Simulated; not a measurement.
**One atom moved over a plane in LiMg**

Method: DFT PBEsol, scalar-relativistic, plane waves, PAW. Settings: plane waves to 420 eV, k-mesh 14×14×14 (Γ-centred), Gaussian smearing 0.15 eV. No spin polarisation. Energies are free energies at this smearing, counted from the undisturbed cell; pressure is positive in compression.

The starting cell (as given, not relaxed at this level; it stands at 0.0 GPa, and it needn't be the usual structure):

```xyz
2
Lattice="3.4153 0.0000 0.0000 0.0000 3.4153 0.0000 0.0000 0.0000 3.4153" Properties=species:S:1:pos:R:3 pbc="T T T"
Li    0.0000    0.0000    0.0000
Mg    1.7077    1.7077    1.7077
```

Atom 2 (Mg) is moved by p along (0.707, 0.707, 0.000) and q along (0.000, 0.000, 1.000) (Å), all else fixed. Points are written (p, q).

Energy above the undisturbed cell in eV/cell (a dash: not computed):

```csv
p \ q,-0.200,-0.100,0.000,0.100,0.200
-0.200,0.09,0.05,?,0.05,0.09
-0.100,0.05,–,?,–,0.05
0.000,0.04,0.01,0.00,0.01,0.04
0.100,0.05,–,?,–,0.05
0.200,0.09,0.05,?,0.05,0.09
```

(1) Fill in the withheld energies.

Answers

(1) (-0.200, 0.000): 0.04; (-0.100, 0.000): 0.01; (0.100, 0.000): 0.01; (0.200, 0.000): 0.04.

Run times: 8 of the runs behind this (PBEsol single point; inputs of 2 atoms) took 2.1 to 21 s of wall time each (median 13 s), on one thread (processor not recorded). The program was a development build.
